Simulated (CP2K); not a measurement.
# Fe (P6_3/mmc) in CP2K: relaxation of cell and atoms with LDA

Aim: the relaxation of cell and atoms of Fe with LDA.

All numbers are computed with CP2K 2026.2; they aren't measurements. Logs are shortened: lines on timing, memory, paths and dates and some standing lists are left out, and cuts for length are marked.

**1. The crystal as given**

It takes space group P6_3/mmc (No. 194, hexagonal). Conventional cell: a = 2.434 Å, b = 2.434 Å, c = 3.842 Å, α = 90.00°, β = 90.00°, γ = 120.00°. Fe (site symmetry -6m2) is surrounded by 12 Fe at 2.38 to 2.43 Å.

This isn't the form of Fe at room conditions, which is bcc.

**2. Relaxation of cell and atoms, LDA, collinear spin, ferromagnetic start**

The input, fe_vcrelax.inp:

```
&GLOBAL
  PROJECT fe_vcrelax
  RUN_TYPE CELL_OPT
  PRINT_LEVEL LOW
&END GLOBAL
&FORCE_EVAL
  METHOD QS
  STRESS_TENSOR ANALYTICAL
  &DFT
    BASIS_SET_FILE_NAME BASIS_MOLOPT_UZH
    POTENTIAL_FILE_NAME GTH_POTENTIALS
    UKS T
    MULTIPLICITY 7
    &MGRID
      CUTOFF 500
      REL_CUTOFF 60
      NGRIDS 5
    &END MGRID
    &QS
      METHOD GPW
      EPS_DEFAULT 1.0E-9
      EXTRAPOLATION USE_PREV_P
    &END QS
    &KPOINTS
      SCHEME MONKHORST-PACK 10 10 5
      GAMMA_CENTERED T
    &END KPOINTS
    &SCF
      SCF_GUESS ATOMIC
      EPS_SCF 1.0E-6
      MAX_SCF 150
      ADDED_MOS 16 22
      CHOLESKY OFF
      EPS_EIGVAL 1.0E-7
      &DIAGONALIZATION ON
        ALGORITHM STANDARD
      &END DIAGONALIZATION
      &MIXING ON
        METHOD BROYDEN_MIXING
        ALPHA 0.2
        BETA 1.5
        NBUFFER 10
      &END MIXING
      &SMEAR ON
        METHOD FERMI_DIRAC
        ELECTRONIC_TEMPERATURE [K] 1160.452
      &END SMEAR
    &END SCF
    &XC
      &XC_FUNCTIONAL
        &LDA_X
        &END LDA_X
        &LDA_C_PW
        &END LDA_C_PW
      &END XC_FUNCTIONAL
    &END XC
    &PRINT
      &KPOINTS ON
      &END KPOINTS
      &MULLIKEN ON
        &EACH
          CELL_OPT 0
        &END EACH
        ADD_LAST NUMERIC
      &END MULLIKEN
      &MO ON
        ENERGIES T
        OCCUPATION_NUMBERS T
        &EACH
          QS_SCF 0
          CELL_OPT 0
        &END EACH
        ADD_LAST NUMERIC
      &END MO
      &LOWDIN ON
        &EACH
          CELL_OPT 0
        &END EACH
        ADD_LAST NUMERIC
      &END LOWDIN
      &HIRSHFELD ON
        SHAPE_FUNCTION DENSITY
        &EACH
          CELL_OPT 0
        &END EACH
        ADD_LAST NUMERIC
      &END HIRSHFELD
    &END PRINT
  &END DFT
  &SUBSYS
    &CELL
      ABC 2.4341575853 2.4341575853 3.8419344700
      ALPHA_BETA_GAMMA 90.0000000000 90.0000000000 120.0000000008
      PERIODIC XYZ
    &END CELL
    &COORD
      SCALED
      Fe  0.6666666667 0.3333333333 0.7500000000
      Fe  0.3333333333 0.6666666667 0.2500000000
    &END COORD
    &KIND Fe
      BASIS_SET TZVP-MOLOPT-PBE-GTH-q16
      POTENTIAL GTH-PADE-q16
      MAGNETIZATION 3.0
    &END KIND
    &PRINT
      &ATOMIC_COORDINATES ON
      &END ATOMIC_COORDINATES
      &CELL ON
      &END CELL
    &END PRINT
  &END SUBSYS
  &PRINT
    &FORCES ON
    &END FORCES
    &STRESS_TENSOR ON
    &END STRESS_TENSOR
  &END PRINT
&END FORCE_EVAL
&MOTION
  &CELL_OPT
    OPTIMIZER BFGS
    MAX_ITER 40
    MAX_FORCE [eV*angstrom^-1] 0.03
    RMS_FORCE [eV*angstrom^-1] 0.03
    MAX_DR 1.0E-2
    RMS_DR 1.0E-2
    EXTERNAL_PRESSURE [bar] 0.0
    PRESSURE_TOLERANCE [bar] 200
  &END CELL_OPT
  &PRINT
    &TRAJECTORY ON
    &END TRAJECTORY
    &CELL ON
    &END CELL
    &FORCES ON
    &END FORCES
    &STRESS ON
    &END STRESS
    &RESTART OFF
    &END RESTART
    &RESTART_HISTORY OFF
    &END RESTART_HISTORY
  &END PRINT
&END MOTION
```

Potentials or basis: GTH_POTENTIALS Fe GTH-PADE-q16; TZVP-MOLOPT-PBE-GTH basis.

Command:

```console
$ OMP_NUM_THREADS=2 cp2k.psmp -i fe_vcrelax.inp -o fe_vcrelax.out
```

fe_vcrelax.out:

```text

 CP2K| version string:                                       CP2K version 2026.2
 CP2K| Input file name                                            fe_vcrelax.inp

 GLOBAL| Force Environment number                                              1
 GLOBAL| Basis set file name                                    BASIS_MOLOPT_UZH
 GLOBAL| Potential file name                                      GTH_POTENTIALS
 GLOBAL| MM Potential file name                                     MM_POTENTIAL
 GLOBAL| Coordinate file name                                      __STD_INPUT__
 GLOBAL| Method name                                                        CP2K
 GLOBAL| Project name                                                 fe_vcrelax
 GLOBAL| Run type                                                       CELL_OPT
 GLOBAL| FFT library                                                       FFTW3
 GLOBAL| Diagonalization library                                       ScaLAPACK
 GLOBAL| Cholesky decomposition library                                ScaLAPACK
 GLOBAL| DGEMM library                                                      BLAS
 GLOBAL| Direct generalized diagonalization requested                          F
 GLOBAL| Matrix multiplication library                                 ScaLAPACK
 GLOBAL| Global print level                                                  LOW
 GLOBAL| Total number of message passing processes                             1
 GLOBAL| Number of threads for this process                                    2
 GLOBAL| CPU model name                                                  UNKNOWN

 CELL| Volume [angstrom^3]:                                            19.714146
 CELL| Vector a [angstrom]:       2.434     0.000     0.000   |a| =     2.434158
 CELL| Vector b [angstrom]:      -1.217     2.108     0.000   |b| =     2.434158
 CELL| Vector c [angstrom]:       0.000     0.000     3.842   |c| =     3.841934
 CELL| Angle (b,c), alpha [degree]:                                    90.000000
 CELL| Angle (a,c), beta  [degree]:                                    90.000000
 CELL| Angle (a,b), gamma [degree]:                                   120.000000
 CELL| Numerically orthorhombic:                                              NO
 CELL| Periodicity                                                           XYZ

 CELL_REF| Volume [angstrom^3]:                                        19.714146
 CELL_REF| Vector a [angstrom     2.434     0.000     0.000   |a| =     2.434158
 CELL_REF| Vector b [angstrom    -1.217     2.108     0.000   |b| =     2.434158
 CELL_REF| Vector c [angstrom     0.000     0.000     3.842   |c| =     3.841934
 CELL_REF| Angle (b,c), alpha [degree]:                                90.000000
 CELL_REF| Angle (a,c), beta  [degree]:                                90.000000
 CELL_REF| Angle (a,b), gamma [degree]:                               120.000000
 CELL_REF| Numerically orthorhombic:                                          NO
 CELL_REF| Periodicity                                                       XYZ

[... 8 lines left out ...]
 TOTAL NUMBERS AND MAXIMUM NUMBERS

  Total number of            - Atomic kinds:                                   1
                             - Atoms:                                          2
                             - Shell sets:                                     2
                             - Shells:                                        22
                             - Primitive Cartesian functions:                 12
[... 339 lines left out ...]
 OPT| Convergence limit for maximum gradient                        0.0005834072
 OPT| Maximum gradient is converged                                          YES
 OPT|
 OPT| RMS gradient                                                  0.0001615890
 OPT| Convergence limit for RMS gradient                            0.0005834072
 OPT| RMS gradient is converged                                              YES
 OPT|
 OPT| Pressure deviation [bar]                                     86.2298465901
 OPT| Pressure tolerance [bar]                                    200.0000000000
 OPT| Pressure is converged                                                  YES
 OPT| **************************************************************************

 *******************************************************************************
 ***                    GEOMETRY OPTIMIZATION COMPLETED                      ***
 *******************************************************************************

 write_final_structure: Optimization converged, writing XYZ file gladly:
  fe_vcrelax-FINAL-1_7.xyz

 write_final_structure: Optimization converged, writing CIF file gladly:
  fe_vcrelax-FINAL-1_7.cif

 write_final_structure: Done!

                    Reevaluating energy at the minimum

 CELL| Volume [angstrom^3]:                                            19.174298
 CELL| Vector a [angstrom]:       2.412     0.000     0.000   |a| =     2.412148
 CELL| Vector b [angstrom]:      -1.206     2.089     0.000   |b| =     2.412163
 CELL| Vector c [angstrom]:       0.000    -0.000     3.805   |c| =     3.805174
 CELL| Angle (b,c), alpha [degree]:                                    90.000000
 CELL| Angle (a,c), beta  [degree]:                                    90.000000
 CELL| Angle (a,b), gamma [degree]:                                   119.999153
 CELL| Numerically orthorhombic:                                              NO
 CELL| Periodicity                                                           XYZ

 Extrapolation method: previous_p

 Spin 1

 Number of electrons:                                                         19
 Number of occupied orbitals:                                                 19
 Number of molecular orbitals:                                                35
[... 603 lines left out ...]
 MO|     34               2.411977              65.633238               0.000000
 MO|     35               2.482543              67.553439               0.000000
 MO| Sum:                                                              15.025098
 MO| E(Fermi):            0.604334 a.u.         16.444769 eV

 [... the levels of further k-points ...]

  Integrated spin density:                                         -0.0000000000
  Integrated absolute spin density:                                 0.0000000000

 !-----------------------------------------------------------------------------!
                     Mulliken Population Analysis

 #  Atom  Element  Kind  Atomic population (alpha,beta) Net charge  Spin moment
       1     Fe       1         8.000000     8.000000    -0.000000     0.000000
       2     Fe       1         8.000000     8.000000     0.000000    -0.000000
 # Total charge and spin       16.000000    16.000000     0.000000    -0.000000

 !-----------------------------------------------------------------------------!

 !-----------------------------------------------------------------------------!
                           Hirshfeld Charges

  #Atom  Element  Kind  Ref Charge     Population       Spin moment  Net charge
      1       Fe     1      16.000    8.000   8.000            0.000     -0.000
      2       Fe     1      16.000    8.000   8.000           -0.000     -0.000

  Total Charge                                                           -0.000
 !-----------------------------------------------------------------------------!

 LOWDIN POPULATION ANALYSIS

 #  Atom  Element  Kind  Atomic population (alpha,beta) Net charge  Spin moment
       1     Fe       1         8.000000     8.000000    -0.000000     0.000000
       2     Fe       1         8.000000     8.000000     0.000000    -0.000000
 # Total charge and spin       16.000000    16.000000     0.000000    -0.000000

 ENERGY| Total FORCE_EVAL ( QS ) energy [hartree]           -247.077934135615493
```

Wall time 27 min (2 threads of Arm Neoverse V2, shared host); peak memory 0.64 GiB.

Results:

* Free energy: -6723.3325 eV
* Relaxed volume: 9.59 Å³/atom
* Relaxed cell: a = 2.412 Å, b = 2.412 Å, c = 3.805 Å, α = 90.00°, β = 90.00°, γ = 120.00°
* Space group after relaxing (to 0.05 Å): P6_3/mmc (No. 194)
* Pressure after relaxing: 0.0 GPa
* Largest force after relaxing: 0.020 eV/Å
* Net moment: 0.00 μB per cell
* Absolute moment: 0.00 μB per cell

Forces on the atoms (eV/Å):
```
Fe   0.017 -0.010  0.000
Fe  -0.017  0.010  0.000
```

Step by step:
```csv
step,energy change (eV),largest force (eV/Å),volume (Å³)
1,0.0000,0.0032,19.61
2,-0.0089,0.0143,19.21
3,-0.0091,0.0109,19.22
4,-0.0099,0.0089,19.24
5,-0.0103,0.0223,19.22
6,-0.0104,0.0244,19.19
7,-0.0104,0.0199,19.17
8,-0.0104,0.0199,19.17
```

Final structure:
```xyz
2
Lattice="2.4121 0.0000 0.0000 -1.2061 2.0890 0.0000 0.0000 0.0000 3.8052" Properties=species:S:1:pos:R:3 pbc="T T T"
Fe    1.2048    0.6970    2.8539
Fe    0.0013    1.3920    0.9513
```

Caveat: the starting moments collapsed, and a magnetic state may lie lower; the printed path begins after the first move; the basis of atomic orbitals isn't converged, which shifts pressures, moduli and gaps.
